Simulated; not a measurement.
**NaYSe₂ (R-3m), two-dimensional strain map**

Method: DFT PBE, scalar-relativistic, plane waves, PAW. The runs took a 420 eV cutoff, a Γ-centred 9×9×9 mesh and Gaussian smearing (0.05 eV). No spin polarisation. Energies are free energies at this smearing, counted from the undisturbed cell; pressure is positive in compression.

Reference structure (as given, not relaxed at this level; it stands at 0.8 GPa, and it needn't be the usual structure):

```
Na Y Se
1.0
     2.06186    1.19041    6.92216
    -2.06186    1.19041    6.92216
     0.00000   -2.38083    6.92216
Na Y Se
1 1 2
Direct
  0.00000 0.00000 0.00000
  0.50000 0.50000 0.50000
  0.75596 0.75596 0.75596
  0.24404 0.24404 0.24404
```

The cell is strained by p along both x and y and by q along z, fractional coordinates fixed. Points are written (p, q).

Energy above the undisturbed cell in meV/atom (a dash: not computed):

```
 p \ q  -0.030  -0.015  0.000  0.015  0.030
-0.030    49.4    36.6      ?   21.2   18.4
-0.015    24.0       –    8.4      –    5.2
 0.000       ?     3.4    0.0   -0.5      ?
 0.015     5.6       –      –      –      –
 0.030       ?       –   10.8      –   21.1
```

(1) Fill in the withheld energies.

Answers

(1) (-0.030, 0.000): 27.2; (0.000, -0.030): 9.8; (0.000, 0.030): 1.8; (0.030, -0.030): 10.5.

Run times: 17 of the runs behind this (PBE single point; inputs of 4 atoms) took 3.6 to 4.5 s of wall time each (median 4 s), on one thread (processor not recorded). The program was a development build.
